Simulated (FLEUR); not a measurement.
Runs of FLEUR MaX-R8.1 (later development tree) on TiAu. Symmetry: P-6m2, No. 187, hexagonal system. The conventional cell has a = 2.986 Å, b = 2.986 Å, c = 4.554 Å, α = 90.00°, β = 90.00°, γ = 120.00°. Au (site symmetry -6m2) is surrounded by 6 Ti at 2.86 Å and 6 Au at 2.99 Å. Around Ti (site symmetry -6m2) lie 6 Au at 2.86 Å and 6 Ti at 2.99 Å. Measurements of this composition are mostly on another form, of space group No. 51.

```csv
task,level,spin,U,k mesh,muffin-tin radii,local orbitals a species,max iterations,mixing factor,mixer,gap on the mesh (eV),moment (μB)
density of states,LDA+U,"collinear, ferromagnetic start",Ti d U = 0.0 eV,8 × 8 × 5,"Au 2.47, Ti 2.47 bohr","Au 5, Ti 4",100,0.05,Anderson,none,(b)
density of states,LDA+U,"collinear, ferromagnetic start",Ti d U = 1 eV,8 × 8 × 5,"Au 2.47, Ti 2.47 bohr","Au 5, Ti 4",100,0.05,Anderson,none,0.67
density of states,LDA+U,"collinear, ferromagnetic start",Ti d U = 6 eV,8 × 8 × 5,"Au 2.47, Ti 2.47 bohr","Au 5, Ti 4",100,0.05,Anderson,none,1.49
density of states,LDA+U,"collinear, ferromagnetic start",Ti d U = 4 eV,8 × 8 × 5,"Au 2.47, Ti 2.47 bohr","Au 5, Ti 4",100,0.05,Anderson,none,1.11
density of states,LDA+U,"collinear, ferromagnetic start",Ti d U = 5 eV,8 × 8 × 5,"Au 2.47, Ti 2.47 bohr","Au 5, Ti 4",100,0.05,Anderson,none,(a)
density of states,LDA+U,"collinear, ferromagnetic start",Ti d U = 2 eV,8 × 8 × 5,"Au 2.47, Ti 2.47 bohr","Au 5, Ti 4",100,0.05,Anderson,none,0.83
density of states,LDA+U,"collinear, ferromagnetic start",Ti d U = 3 eV,8 × 8 × 5,"Au 2.47, Ti 2.47 bohr","Au 5, Ti 4",100,0.05,Anderson,none,0.99
```

Alike in all rows: potentials or basis all-electron, FLAPW; cell as given; smearing fermi-dirac 0.05 eV; kmax 4.1 1/bohr.

Estimate the missing entries.

(a) 1.27; (b) 0.49.

Caveats: the U is typed as a test and isn't derived for this compound.

A k mesh can miss the band edges, and the runs leave out spin-orbit coupling on Au.

A gap of «none» marks a metal or a gap under the smearing width.

Time and hardware: 7 timed runs behind this (inputs of 2 atoms) needed 89 s to 2.1 min of wall time each (median 1.7 min), on one thread of Arm Neoverse V2. Launch command: `inpgen -f crystal.txt -profile fastHighL; fleur_MPI; fleur_MPI (dos)`. The hosts were shared with other jobs.
